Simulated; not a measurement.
The cell comes from COD entry 1537671, which wasn't checked; take it as a given geometry.

Below is the log of a run of the program.

```
In: projections on atomic orbitals take those of the free atom 1s2 2s2 2p6 3s2 3p6 3d10 4s2 4p6 4d10 5s2 5p1, of charge +0.00 (hamiltonian.pseudopotentials.projection_atoms)
Te: projections on atomic orbitals take those of the free atom 1s2 2s2 2p6 3s2 3p6 3d10 4s2 4p6 4d10 5s2 5p4, of charge +0.00 (hamiltonian.pseudopotentials.projection_atoms)
LAPW: plane waves up to 7.079 Å⁻¹, error target 1.0e-3 eV per atom; small_component_spin mean_spin; In in spheres of 1.584 Å, 21 of its electrons in bands, Dirac shells []; Te in spheres of 1.542 Å, 24 of its electrons in bands, Dirac shells []
Engine: dft
Pseudopotentials: kind: all_electron
Pseudopotential: In, LAPW, valence charge 21, Koelling and Harmon's equation, gaussian nucleus
Pseudopotential: Te, LAPW, valence charge 24, Koelling and Harmon's equation, gaussian nucleus
Functional definition: PBE
  parameter kappa = 0.804
  parameter beta = 0.06672455060314922
  exchange = pbe_x(kappa = kappa, mu = beta*pi^2/3)
  correlation = pbe_c(beta = beta)
Crystal: 2 atoms, lattice volume = 47.046 Å³
Basis set: ecut = 190.92553658793918 eV, 257 PW (Γ), exchange–correlation at level 2
Bands: 27, of which v1, the nominal top of the filled ones, is band 23 counted from 1 (22 counted from 0)
Symmetry: 48 space group operations
Space group: Pm-3m (ITA 221), of the structure as read, at distance tolerance 3.6e-5 Å
k-points: 56 of 1000
Non-local potential: In, projectors of the file, none
Non-local potential: Te, projectors of the file, none
Initial density: superposition of atomic densities (chi_scale 0.1, normalization cell, long waves kept (reshape's long-wave potential 0.00 eV rms))
Initial wavefunctions: plane waves of lowest kinetic energy (no species holds an atomic orbital)
Functional: x = pbe(κ = 0.804, μ = 0.2195149727645171), c = pbe(β = 0.06672455060314922)
iter 1 solved again at ethr=3.06e-4 eV; its pass at ethr=1.00e-1 eV (dr2=1.38e-1 eV) is discarded
SCF iter   1: F=—  HF=-344930.168477 eV  |F-HF|=—  |Δ(HF+E_count)|=         —  Δρ=1.21e-2  dr2=1.38e-1  ethr=3.06e-4  ⟨swp⟩=2.9  Hψ=9908  notcnv=0
preconditioner: auto → Kerker (q_TF=auto, 2.708 Å⁻¹)  [metal: Δε(μ)=0.034 eV  Ē_g=14.619 eV  σ=0.050 eV  W_gap=0.16  n_scr=18 (ndim 8)  ℏωp=23.6 eV  f_vac=0.000  D(μ)=1.35/eV (n_scr^D=6)]
SCF iter   2: F=—  HF=-344930.107368 eV  |F-HF|=—  |Δ(HF+E_count)|=   6.11e-2  Δρ=6.60e-3  dr2=4.01e-2  ethr=3.06e-4  ⟨swp⟩=2.0  Hψ=4754  notcnv=0
SCF iter   3: F=—  HF=-344930.101084 eV  |F-HF|=—  |Δ(HF+E_count)|=   6.28e-3  Δρ=4.08e-3  dr2=1.72e-2  ethr=8.92e-5  ⟨swp⟩=2.0  Hψ=4525  notcnv=0
SCF iter   4: F=—  HF=-344930.098920 eV  |F-HF|=—  |Δ(HF+E_count)|=   2.16e-3  Δρ=1.60e-3  dr2=2.76e-3  ethr=3.82e-5  ⟨swp⟩=2.0  Hψ=4535  notcnv=0  defer=1
iter 5 solved again at ethr=4.11e-7 eV; its pass at ethr=6.13e-6 eV (dr2=1.85e-4 eV) is discarded
SCF iter   5: F=—  HF=-344930.099277 eV  |F-HF|=—  |Δ(HF+E_count)|=   3.58e-4  Δρ=4.29e-4  dr2=1.85e-4  ethr=4.11e-7  ⟨swp⟩=2.0  Hψ=7661  notcnv=0
SCF iter   6: F=—  HF=-344930.099231 eV  |F-HF|=—  |Δ(HF+E_count)|=   4.64e-5  Δρ=2.24e-4  dr2=2.66e-5  ethr=4.11e-7  ⟨swp⟩=2.0  Hψ=4531  notcnv=0
SCF iter   7: F=—  HF=-344930.099223 eV  |F-HF|=—  |Δ(HF+E_count)|=   7.75e-6  Δρ=1.01e-4  dr2=4.95e-6  ethr=5.90e-8  ⟨swp⟩=2.0  Hψ=4531  notcnv=0
SCF iter   8: F=—  HF=-344930.099225 eV  |F-HF|=—  |Δ(HF+E_count)|=   2.21e-6  Δρ=1.94e-5  dr2=2.13e-7  ethr=1.10e-8  ⟨swp⟩=2.4  Hψ=4566  notcnv=0
SCF iter   9: F=-344930.099225 eV  HF=-344930.099225 eV  |F-HF|=5.53e-9  |Δ(HF+E_count)|=   4.35e-8  Δρ=5.25e-6  dr2=1.44e-8  ethr=4.74e-10  ⟨swp⟩=2.9  Hψ=4665  notcnv=0
SCF 1 converged in 9 iterations: F = -344930.099225 eV  dr2 = 1.44e-8
NSCF: frozen V_eff on 99 k-points
SCF converged after 9 iterations
Free energy (F): -344930.099225 eV
Harris-Foulkes:  -344930.099225 eV  (|F-HF|=5.53e-9)
Internal energy: -344930.087804 eV  (E = F + TS)
E sigma→0 (E₀):  -344930.093515 eV
Entropy (-TS):   -0.011421 eV (-5.711 meV/atom)
Fermi energy:    16.408655 eV
--- Per-component energies (eV) ---
  E_band       = -1476.540202
  E_kinetic    = 363253.581336
  E_xc         = -9146.975706
  E_electrostatic = -699036.693434  (all electrons and nuclei)
  E_smearing   = -0.011421  (= −TS)
  E_closure    = 0.000000  (closes the sum)
  E_atoms      = -344924.661949  (free atoms, spherical and without spin; not in F)
  Σ components = -344930.099225   (vs F -344930.099225, Δ=0.00e0)
  Basis errors (estimates in eV, not in F): energy 2.6e-4 per atom: plane waves 2.4e-4 (1.3e-4 summed), levels above the bands 8.7e-66, relativity 2.9e-8, radial functions 1.8e-5, core shells 2.7e-9; eigenvalues (radial functions only) 2.9e-5; not estimated: angular momenta, meshes, grids; target (lapw.basis_error) 1.0e-3; muffin-tin radii In 1.584 Å, Te 1.542 Å
--- Forces (eV/Å), atoms counted from 1 ---
  atom   1  In    -0.00000000     0.00000000     0.00000000
  atom   2  Te     0.00000000     0.00000000     0.00000000
  max |Σ_I F_I| component: 7.23e-31 eV/Å
--- Stress (GPa, compression-positive) ---
       14.011859       0.000000       0.000000
        0.000000      14.011859       0.000000
        0.000000       0.000000      14.011859
  P = ⅓ Tr σ = 14.0119 GPa (140.119 kbar)
--- Band table (eV; the first three rows and the last of 56) ---
  k-point 0: bands = ["-143.1779", "-99.0765", "-93.2207", "-93.2207", "-93.2207", "-57.5639", "-57.5639", "-57.5639", "-20.5766", "-20.5766", "-20.5632", "-20.5632", "-20.5632", "1.6946", "1.6946", "1.8757", "1.8757", "1.8757", "2.7841", "13.9303", "14.6649", "14.6649", "14.6649", "20.2400", "20.2400", "25.2460", "25.2460"]
  k-point 1: bands = ["-143.1779", "-99.0765", "-93.2207", "-93.2207", "-93.2207", "-57.5640", "-57.5639", "-57.5639", "-20.5766", "-20.5751", "-20.5636", "-20.5636", "-20.5632", "1.6959", "1.7091", "1.8679", "1.8679", "1.8760", "2.8827", "12.7919", "14.7843", "14.7843", "15.4061", "20.3193", "20.9115", "24.6124", "24.6676"]
  k-point 2: bands = ["-143.1779", "-99.0765", "-93.2208", "-93.2207", "-93.2207", "-57.5643", "-57.5639", "-57.5639", "-20.5764", "-20.5713", "-20.5645", "-20.5645", "-20.5631", "1.6992", "1.7463", "1.8477", "1.8477", "1.8770", "3.1693", "11.2362", "15.1284", "15.1284", "16.1102", "20.5540", "22.1306", "23.3648", "23.3648"]
  k-point 55: bands = ["-143.1779", "-99.0764", "-93.2208", "-93.2208", "-93.2208", "-57.5649", "-57.5649", "-57.5649", "-20.5709", "-20.5709", "-20.5709", "-20.5532", "-20.5532", "1.6920", "1.6920", "1.6920", "1.9690", "1.9690", "6.4536", "13.0394", "13.0394", "13.0394", "14.3313", "15.5549", "15.5549", "15.5549", "33.4461"]
--- Löwdin populations: 2 sites ---
  site symbol       q [e]
     0     In     49.1388
     1     Te     51.7768
  spilling = 0.000835 (of n_electrons = 101.000000)
```

The cell and starting positions:

```
CELL_PARAMETERS angstrom
3.61000 0.00000 0.00000
0.00000 3.61000 0.00000
0.00000 0.00000 3.61000
ATOMIC_POSITIONS crystal
In 0.00000 0.00000 0.00000
Te 0.50000 0.50000 0.50000
```

Parts of the input that the log doesn't repeat:

```yaml
  band_path:
    path:
      - [0.0, 0.0, 0.0]
      - [0.0, 0.5, 0.0]
      - [0.5, 0.5, 0.0]
      - [0.0, 0.0, 0.0]
      - [0.5, 0.5, 0.5]
      - [0.0, 0.5, 0.0]
      - [0.5, 0.5, 0.5]
      - [0.5, 0.5, 0.0]
    npoints: 14
output:
  forces: true
  stress: true
  eigenvalues: true
  populations: true
  dos: { projected: true, de: 0.2, e_range: [-14, 8] }
```

Problem. Write the input that produced this log.

Solution. 
```yaml
crystal:
  lattice:
    - [3.61, 0.0, 0.0]
    - [0.0, 3.61, 0.0]
    - [0.0, 0.0, 3.61]
  atoms:
    - { symbol: In, position: [0.0, 0.0, 0.0] }
    - { symbol: Te, position: [0.5, 0.5, 0.5] }
kpoints:
  mp_grid: { grid: [10, 10, 10] }
  band_path:
    path:
      - [0.0, 0.0, 0.0]
      - [0.0, 0.5, 0.0]
      - [0.5, 0.5, 0.0]
      - [0.0, 0.0, 0.0]
      - [0.5, 0.5, 0.5]
      - [0.0, 0.5, 0.0]
      - [0.5, 0.5, 0.5]
      - [0.5, 0.5, 0.0]
    npoints: 14
scf:
  occupations: { method: fermi_dirac, width: 0.05 }
hamiltonian:
  xc: pbe
  pseudopotentials: { kind: all_electron, lapw: { basis_error: 0.001 } }
output:
  forces: true
  stress: true
  eigenvalues: true
  populations: true
  dos: { projected: true, de: 0.2, e_range: [-14, 8] }
```
This is the input that was run; digits and keys that the log doesn't show could differ in an equivalent one.

Time and hardware: the run behind this (2 atoms in its input) needed 24 s on one thread of Arm Neoverse V1, with a peak memory of 0.37 GiB. Launch command: `dft run input.yaml --threads 1 --pin off --max-ram 2048MiB --backend cpu --events-out ev --progress --plain --runs-dir out`. The host was shared, and the program was a development build.
